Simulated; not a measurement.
## BP: Tl on a B site

Level of theory: DFT PBE, scalar-relativistic, plane waves, PAW. Run with 420 eV cutoff, 1×1×1 k-mesh, Gaussian smearing of 0.01 eV, collinear spin in charge +1, -1 alone.

Host crystal, relaxed:

```cif
data_structure
_symmetry_space_group_name_H-M 'P 1'
_symmetry_Int_Tables_number 1
_cell_length_a 3.2161
_cell_length_b 3.2161
_cell_length_c 3.2161
_cell_angle_alpha 60.000
_cell_angle_beta 60.000
_cell_angle_gamma 60.000
_cell_volume 23.52
loop_
_atom_site_label
_atom_site_type_symbol
_atom_site_fract_x
_atom_site_fract_y
_atom_site_fract_z
_atom_site_occupancy
B1 B 0.00000 0.00000 0.00000 1
P1 P 0.25000 0.25000 0.25000 1
```

Supercell of 16 atoms, rows in host cell vectors: 0 -2 2; 0 0 2; -2 0 2. Atoms relax at the host's cell, keeping the symmetry that the supercell leaves at the site. The cell is small, so energies carry finite-size errors of tenths of an eV. The zone centre alone is far too coarse a mesh for this cell, so the numbers show that error and aren't the defect's converged properties. The host's Kohn–Sham gap is 1.25 eV.

Spin-orbit coupling is left out, which matters for the bands and energies of heavy elements.

Defect: Tl on a B site, charge 0.

Command:

```bash
dft run input.yaml --threads 4 --pin off --max-ram 8192MiB --backend cpu --events-out ev --progress --plain --runs-dir out
```

The input:

```yaml
crystal:
  lattice:
    - [0.0, 4.5481927936, -4.5481927936]
    - [4.5481927936, 4.5481927936, 0.0]
    - [4.5481927936, 0.0, -4.5481927936]
  atoms:
    - { symbol: Tl, position: [0.5, 0.5, 0.0] }
    - { symbol: B, position: [0.5, 0.0, 0.0] }
    - { symbol: B, position: [1.0, 0.5, 0.0] }
    - { symbol: B, position: [1.0, 0.0, 0.0] }
    - { symbol: B, position: [0.5, 0.5, 0.5] }
    - { symbol: B, position: [0.5, 0.0, 0.5] }
    - { symbol: B, position: [1.0, 0.5, 0.5] }
    - { symbol: B, position: [1.0, 0.0, 0.5] }
    - { symbol: P, position: [0.375, 0.375, 0.375] }
    - { symbol: P, position: [0.375, 0.875, 0.375] }
    - { symbol: P, position: [0.875, 0.375, 0.375] }
    - { symbol: P, position: [0.875, 0.875, 0.375] }
    - { symbol: P, position: [0.375, 0.375, 0.875] }
    - { symbol: P, position: [0.375, 0.875, 0.875] }
    - { symbol: P, position: [0.875, 0.375, 0.875] }
    - { symbol: P, position: [0.875, 0.875, 0.875] }
  host:
    lattice:
      - [0.0, 2.2740963968, 2.2740963968]
      - [2.2740963968, 0.0, 2.2740963968]
      - [2.2740963968, 2.2740963968, 0.0]
    atoms:
      - { symbol: B, position: [0.0, 0.0, 0.0] }
      - { symbol: P, position: [0.25, 0.25, 0.25] }
basis:
  ecutwfc: 420
  xc_grid: 2
kpoints:
  mp_grid: { grid: [1, 1, 1], shift: [0.0, 0.0, 0.0] }
hamiltonian:
  xc: pbe
scf:
  occupations: { method: gaussian, width: 0.01 }
output:
  forces: true
  stress: false
  eigenvalues: true
  charged_corrections:
    defect_position: [0.5, 0.5, 0.0]
    epsilon: [[9.2563, 0.0, 0.0], [0.0, 9.2563, 0.0], [0.0, 0.0, 9.2563]]
relax:
  adjacent_minimum: "off"
  f_tol: 0.025
  max_steps: 45
```

From the output:

```
Warning: RAYON_NUM_THREADS=4 ignored (pool sized by the plan → 4); use --threads N
Crystal: 16 atoms, lattice volume = 188.168 Å³
Basis set: ecut = 420 eV, 3695 PW (Γ), exchange–correlation on 90×90×90 points (8 copies of the dense FFT grid, shifted against one another)
Bands: 53, of which v1, the nominal top of the filled ones, is band 37 counted from 1 (36 counted from 0)
Symmetry: 24 space group operations
Space group: F-43m (ITA 216), of the structure as read, at distance tolerance 5.7e-5 Å
k-points: 1
relax step   1: F+E_penalty+E_count = -18547.80451451 eV  Δ(F+E_penalty+E_count) = +0.000e0 eV  max|allowed force component| = 9.050e0 eV/Å  Δτ_max = 0.0000 Å
relax step   2: F+E_penalty+E_count = -18555.30210915 eV  Δ(F+E_penalty+E_count) = -7.498e0 eV  max|allowed force component| = 4.282e0 eV/Å  Δτ_max = 0.1950 Å
relax step   3: F+E_penalty+E_count = -18559.57539450 eV  Δ(F+E_penalty+E_count) = -4.273e0 eV  max|allowed force component| = 3.333e0 eV/Å  Δτ_max = 0.1908 Å
relax step   4: F+E_penalty+E_count = -18563.06638286 eV  Δ(F+E_penalty+E_count) = -3.491e0 eV  max|allowed force component| = 8.883e-1 eV/Å  Δτ_max = 0.1968 Å
relax step   5: F+E_penalty+E_count = -18563.21395293 eV  Δ(F+E_penalty+E_count) = -1.476e-1 eV  max|allowed force component| = 6.149e-1 eV/Å  Δτ_max = 0.0420 Å
relax step   6: F+E_penalty+E_count = -18563.28749734 eV  Δ(F+E_penalty+E_count) = -7.354e-2 eV  max|allowed force component| = 1.790e-1 eV/Å  Δτ_max = 0.0218 Å
relax step   7: F+E_penalty+E_count = -18563.29282571 eV  Δ(F+E_penalty+E_count) = -5.328e-3 eV  max|allowed force component| = 6.224e-2 eV/Å  Δτ_max = 0.0054 Å
relax step   8: F+E_penalty+E_count = -18563.29343821 eV  Δ(F+E_penalty+E_count) = -6.125e-4 eV  max|allowed force component| = 2.822e-3 eV/Å  Δτ_max = 0.0028 Å
SCF converged after 6 iterations
Free energy (F): -18563.293438 eV
E sigma→0 (E₀):  -18563.285725 eV
Fermi energy:    11.625873 eV
```

The relaxation gained 15.49 eV in 8 steps. It took 4.4 s on 4 threads of Arm Neoverse V1 (shared host), peak memory 0.37 GiB.